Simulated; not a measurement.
Input and command of a calculation (plane waves; scalar-relativistic PAW potentials unless the input names others):

```yaml
crystal:
  lattice:
    - [2.9688993551, 0.0, 0.0]
    - [0.0, 2.9688993551, 0.0]
    - [0.0, 0.0, 2.9688993551]
  atoms:
    - { symbol: Cr, position: [0.0, 0.0, 0.0], spin: -1.11 }
    - { symbol: Cr, position: [0.5, 0.5, 0.5], spin: 1.11 }
basis:
  ecutwfc: 420
kpoints:
  mp_grid: { grid: [14, 14, 14] }
hamiltonian:
  xc: pbe
  pseudopotentials: { kind: nc }
scf:
  occupations: { method: gaussian, width: 0.1 }
  max_iter: 50
output:
  forces: true
  eigenvalues: true
  stress: true
magnetization:
  spin_polarized: true
  spin_orbit: true
```

```bash
dft run input.yaml --threads 1 --pin off --max-ram 2560MiB --backend cpu --events-out ev --progress --plain --runs-dir out
```

Question: What is wrong with this input?

Answer: The program refuses it, because of spin-orbit coupling on scalar files and without noncollinear: true (magnetization: {"spin_polarized": true} → {"spin_polarized": true, "spin_orbit": true}; hamiltonian.pseudopotentials: not typed → {"kind": "nc"}). With the sound run's settings it is accepted.

Abridged log:
```
Error: 2 input errors — fix all and re-run
  1. inconsistent input (magnetization.spin_orbit, magnetization.noncollinear): true requires noncollinear: true — spin–orbit coupling acts on 2-spinor wavefunctions; set both flags
  2. inconsistent input (magnetization.spin_orbit, hamiltonian.pseudopotentials.kind): true requires a fully-relativistic hamiltonian.pseudopotentials.kind (nc_fr or paw_fr), or kind: all_electron without datasets and paw, which then solves Dirac's equation on LAPW. paw_fr resolves this project's PAW files (source: dft) by j as it reads them
```